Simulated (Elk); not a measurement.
## Band table of BiSe, speed of light × 100

```
Bi Se
1.0
     0.00000    2.99500    2.99500
     2.99500    0.00000    2.99500
     2.99500    2.99500    0.00000
Bi Se
1 1
Direct
  0.00000 0.00000 0.00000
  0.50000 0.50000 0.50000
```

The cell is entry 9008603 of the Crystallography Open Database, unrelaxed.

All numbers are PBEsol results (non-relativistic) from Elk 11.2.3 (with local patches), with a Γ-centred 9×9×9 k mesh, Fermi–Dirac smearing of 0.054 eV, R·Kmax = 7.5, lmax = 8, sphere radii Bi 2.89, Se 2.48 bohr, no spin polarisation. Methods: all-electron APW+lo with Dirac cores.

This run: speed of light scaled by 100.

The speed of light is scaled for the sake of the experiment: × 100 is the non-relativistic limit, where spin–orbit splittings vanish.

Elk's basis wasn't converged run by run.

Path points, in fractions of the reciprocal vectors: Γ (0.000, 0.000, 0.000), X (0.500, 0.000, 0.500), U (0.625, 0.250, 0.625), K (0.375, 0.375, 0.750), L (0.500, 0.500, 0.500), W (0.500, 0.250, 0.750). The distance column jumps between branches of the path. Levels in eV from the Fermi level; bands 11 to 21, counted from the lowest band of the run. The gap is zero.

```
# k(1/Å) point b11 b12 b13 b14 b15 b16 b17 b18 b19 b20 b21
0.000 Γ -14.77 -5.83 -3.47 -3.47 -3.47 2.82 2.82 2.82 4.49 4.49 4.49
0.150 - -14.71 -6.18 -3.56 -3.56 -2.96 1.91 2.77 2.77 4.10 4.87 4.87
0.300 - -14.54 -6.79 -3.82 -3.82 -2.00 0.37 2.76 2.76 3.42 5.80 5.80
0.450 - -14.27 -7.32 -4.17 -4.17 -2.19 0.20 2.78 2.93 2.93 7.07 7.07
0.599 - -13.94 -7.67 -4.51 -4.51 -3.64 1.54 2.27 3.24 3.24 7.86 8.59
0.749 - -13.59 -7.79 -5.06 -4.80 -4.80 1.90 3.04 3.61 3.61 8.40 10.14
0.899 - -13.32 -7.62 -6.23 -4.99 -4.99 1.68 3.93 3.93 4.30 8.94 10.92
1.049 X -13.22 -7.21 -6.98 -5.05 -5.05 1.61 4.06 4.06 4.84 9.20 10.87
1.173 - -13.21 -7.44 -6.94 -4.99 -4.82 1.76 3.76 3.90 4.75 9.58 10.61
1.296 - -13.20 -7.92 -6.79 -4.81 -4.32 2.10 3.05 3.61 4.50 9.56 9.60
1.420 U -13.21 -8.38 -6.56 -4.52 -3.74 2.02 2.20 3.92 4.14 8.58 8.63
2.062 K -13.21 -8.38 -6.56 -4.52 -3.74 2.02 2.20 3.92 4.14 8.58 8.63
2.201 - -13.29 -8.74 -6.19 -4.08 -3.04 1.26 1.35 3.67 5.14 7.60 7.62
2.340 - -13.47 -8.81 -5.74 -3.57 -2.30 0.47 0.56 3.21 6.70 6.76 6.77
2.479 - -13.74 -8.60 -5.23 -3.11 -1.49 -0.23 -0.03 2.83 5.89 6.06 8.45
2.618 - -14.05 -8.15 -4.70 -2.90 -1.04 -0.55 -0.01 2.59 5.23 5.49 7.93
2.758 - -14.34 -7.53 -4.21 -3.02 -1.76 0.41 0.57 2.51 4.73 5.05 6.59
2.897 - -14.57 -6.82 -3.81 -3.24 -2.50 1.43 1.46 2.60 4.44 4.74 5.52
3.036 - -14.72 -6.15 -3.55 -3.40 -3.15 2.36 2.37 2.75 4.41 4.55 4.80
3.175 Γ -14.77 -5.83 -3.47 -3.47 -3.47 2.82 2.82 2.82 4.49 4.49 4.49
3.326 - -14.71 -6.21 -3.45 -3.45 -3.15 2.43 2.44 2.44 4.46 4.66 4.66
3.478 - -14.54 -7.01 -3.40 -3.40 -2.57 1.66 1.66 1.66 4.49 5.12 5.12
3.629 - -14.27 -7.88 -3.32 -3.32 -2.06 0.85 0.85 0.94 4.78 5.82 5.82
3.780 - -13.96 -8.68 -3.21 -3.21 -1.71 0.17 0.17 0.37 5.42 6.76 6.76
3.932 - -13.68 -9.27 -3.10 -3.10 -1.53 -0.30 -0.30 0.02 6.34 7.90 7.90
4.083 L -13.56 -9.49 -3.05 -3.05 -1.47 -0.47 -0.47 -0.11 7.00 8.88 8.88
4.207 - -13.53 -9.44 -3.54 -3.22 -1.18 -1.10 -0.21 0.81 6.74 8.15 8.91
4.330 - -13.47 -9.29 -4.35 -3.76 -1.65 -0.77 0.66 1.90 6.24 7.18 9.10
4.454 - -13.37 -9.05 -5.09 -4.54 -1.79 -0.55 1.77 2.82 5.84 6.37 9.52
4.578 - -13.27 -8.74 -5.68 -5.31 -1.80 -0.35 2.76 3.35 5.73 5.86 10.21
4.701 - -13.19 -8.42 -6.05 -5.92 -1.77 -0.18 3.35 3.49 5.80 5.84 10.53
4.825 W -13.17 -8.27 -6.18 -6.18 -1.76 -0.12 3.49 3.49 5.91 5.91 10.19
4.956 - -13.17 -8.16 -6.51 -5.80 -2.56 0.78 2.87 4.03 5.04 7.08 10.13
5.087 - -13.19 -7.86 -6.77 -5.44 -3.69 2.19 2.25 4.46 4.47 8.49 9.94
5.218 - -13.21 -7.45 -6.93 -5.16 -4.63 1.78 3.47 4.16 4.74 9.54 10.07
5.349 X -13.22 -7.21 -6.98 -5.05 -5.05 1.61 4.06 4.06 4.84 9.20 10.87
```

Cost: the Elk run behind this (2 atoms in its input) took 27 s of wall time on one thread of AMD EPYC 7B13 (Zen 3). The command was `OMP_NUM_THREADS=1 elk`. The host was shared with other jobs, which can slow a run.
